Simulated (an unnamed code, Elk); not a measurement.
## Density of states of HgPt

```yaml
crystal:
  lattice:
    - [3.02366, 0.00000, 0.00000]
    - [0.00000, 3.02366, 0.00000]
    - [0.00000, 0.00000, 3.98766]
  atoms:
    - { symbol: Hg, position: [0.00000, 0.00000, 0.00000] }
    - { symbol: Pt, position: [0.50000, 0.50000, 0.50000] }
```

The cell is the one relaxed in the Materials Project (mp-623), not relaxed further here; entries there can be hypothetical.

Spin–orbit coupling is left out, though it moves levels of the heavy atoms by tenths of an eV or more.

These are results of DFT, PBE, all-electron APW+lo, Dirac cores, scalar-relativistic bands in Elk 11.2.3 with local patches, not measurements.

Numerical set-up: a Γ-centred 11×11×8 k mesh, Fermi–Dirac smearing of 0.0816 eV, R·Kmax = 8 on the mean sphere radius, lmax = 10, no spin polarisation; the unnamed code's LAPW agrees with Elk's plain run of this crystal in finding no gap (where the two part, Elk's levels and gaps are left out).

(1) Which of the resolved shells contributes most within 0.3 eV of the Fermi level?

(2) Where is the centre of the filled Hg d states between -15 eV and the top of the filled states?

(3) Tabulate the density of states.

## Answers

(1) Pt d, with 51 % of all states there; Hg d follows with 7 %.

(2) -6.77 eV from the Fermi level.

(3) States per eV and cell, averaged over 0.6 eV, from -10.1 to 6.4 eV, with energies (bin centres) from the Fermi level; empty bins are left out. The partial columns, the largest 5 alone, are parts inside the muffin-tin spheres by angular momentum, or the part between the spheres (interstitial), summed over atoms of an element.
```
E (eV)  total  Hg d  Pt d  interstitial  Hg s  Pt s
 -10.0   0.02  0.00  0.00          0.01  0.01  0.00
  -9.4   0.13  0.00  0.00          0.05  0.04  0.02
  -8.8   0.32  0.06  0.00          0.12  0.09  0.04
  -8.2   2.61  1.71  0.09          0.48  0.18  0.12
  -7.6   5.22  4.01  0.21          0.70  0.10  0.12
  -7.1   5.69  4.72  0.22          0.56  0.08  0.03
  -6.5   4.01  3.34  0.13          0.35  0.12  0.02
  -5.9   0.97  0.56  0.06          0.17  0.11  0.02
  -5.3   0.59  0.17  0.09          0.16  0.09  0.04
  -4.8   0.73  0.18  0.17          0.18  0.09  0.04
  -4.2   0.96  0.17  0.38          0.22  0.08  0.04
  -3.6   2.36  0.20  1.45          0.46  0.04  0.08
  -3.0   2.97  0.20  2.01          0.52  0.03  0.04
  -2.4   2.95  0.21  2.07          0.45  0.03  0.02
  -1.9   3.01  0.15  2.40          0.33  0.01  0.02
  -1.3   3.77  0.23  3.07          0.32  0.02  0.04
  -0.7   1.23  0.08  0.87          0.15  0.03  0.04
  -0.1   0.65  0.04  0.36          0.12  0.03  0.03
   0.5   0.55  0.04  0.25          0.12  0.04  0.03
   1.0   0.84  0.04  0.38          0.17  0.07  0.06
   1.6   0.79  0.04  0.27          0.18  0.11  0.07
   2.2   0.66  0.03  0.18          0.16  0.10  0.09
   2.8   0.65  0.04  0.15          0.16  0.12  0.09
   3.3   0.54  0.03  0.11          0.15  0.08  0.07
   3.9   0.71  0.04  0.12          0.22  0.10  0.07
   4.5   0.79  0.04  0.11          0.25  0.10  0.08
   5.1   0.73  0.04  0.09          0.24  0.08  0.09
   5.7   0.64  0.03  0.07          0.21  0.06  0.10
   6.2   0.59  0.03  0.06          0.20  0.05  0.08
```

Wall time of the runs with 2 atoms in the input: unnamed code, 43 s on one thread of Intel Xeon 6975P-C (Granite Rapids). Some hosts were shared with other jobs. The unnamed code was a development build.
